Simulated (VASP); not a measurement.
The system is HfS2.

```xyz
3
Lattice="3.6397 0.0000 0.0000 -1.8198 3.1520 0.0000 0.0000 0.0000 6.0556" Properties=species:S:1:pos:R:3 pbc="T T T"
Hf    0.0000    0.0000    0.0000
S     0.0000    2.1014    1.4294
S     1.8198    1.0507    4.6262
```

The cell is a database's computed one.

```yaml
Program: VASP 6.6.1
Task: relaxation of cell and atoms
Functional: PW91
Potentials_or_basis: VASP PAW PBE potentials, release 64 (Hf_pv, S)
Cutoff: 600 eV
k_mesh: 8 × 8 × 5
Occupations: fermi-dirac, width 0.05 eV
Spin: no spin polarisation
```

At the start: pressure 1.4 GPa; volume 23.16 Å³/atom.

How do energy, volume and symmetry change on relaxing?

Over 16 steps the energy falls by 6.5 meV/atom and the volume is 25.67 Å³/atom (+10.9 %); space group P-3m1 (No. 164, to 0.05 Å).

The path:
| step | energy change (eV) | largest force (eV/Å) | pressure (GPa) | volume (Å³) |
| --- | --- | --- | --- | --- |
| 1 | 0.0000 | 0.1619 | 1.43 | 69.47 |
| 2 | 0.0024 | 0.3088 | -1.69 | 71.57 |
| 3 | -0.0049 | 0.0548 | -0.02 | 70.41 |
| 4 | -0.0060 | 0.0674 | 0.02 | 70.49 |
| 5 | -0.0075 | 0.1064 | 0.17 | 70.74 |
| 6 | -0.0084 | 0.0993 | 0.15 | 70.95 |
| 7 | -0.0109 | 0.0772 | 0.13 | 71.60 |
| 8 | -0.0146 | 0.0303 | 0.12 | 72.89 |
| 9 | -0.0174 | 0.0745 | 0.21 | 75.51 |
| 10 | -0.0183 | 0.0132 | -0.26 | 76.39 |
| 11 | -0.0183 | 0.0228 | -0.31 | 76.48 |
| 12 | -0.0192 | 0.0349 | -0.14 | 76.86 |
| 13 | -0.0193 | 0.0399 | -0.07 | 77.01 |
| 14 | -0.0194 | 0.0054 | 0.15 | 76.90 |
| 15 | -0.0194 | 0.0087 | 0.08 | 76.93 |
| 16 | -0.0194 | 0.0046 | 0.04 | 77.02 |

Final structure:
```
Hf S
1.0
     3.64740    0.00000    0.00000
    -1.82370    3.15874    0.00000
     0.00000    0.00000    6.68505
Hf S
1 2
Direct
  0.00000 0.00000 0.00000
  0.33333 0.66667 0.21586
  0.66667 0.33333 0.78414
```

Caveat: the PAW data sets were made with another functional, which shifts forces and pressure a little; this functional lacks dispersion, which binds the layers, so the pressure and a relaxed spacing across them are unreliable.

The PW91 cell relaxation behind this (3 atoms in its input) took 5 min of wall time on one MPI rank of AMD EPYC 9R45 (Zen 5). Launch command: `mpirun -np 1 vasp_std > vasp.out`. The host was shared with other jobs.
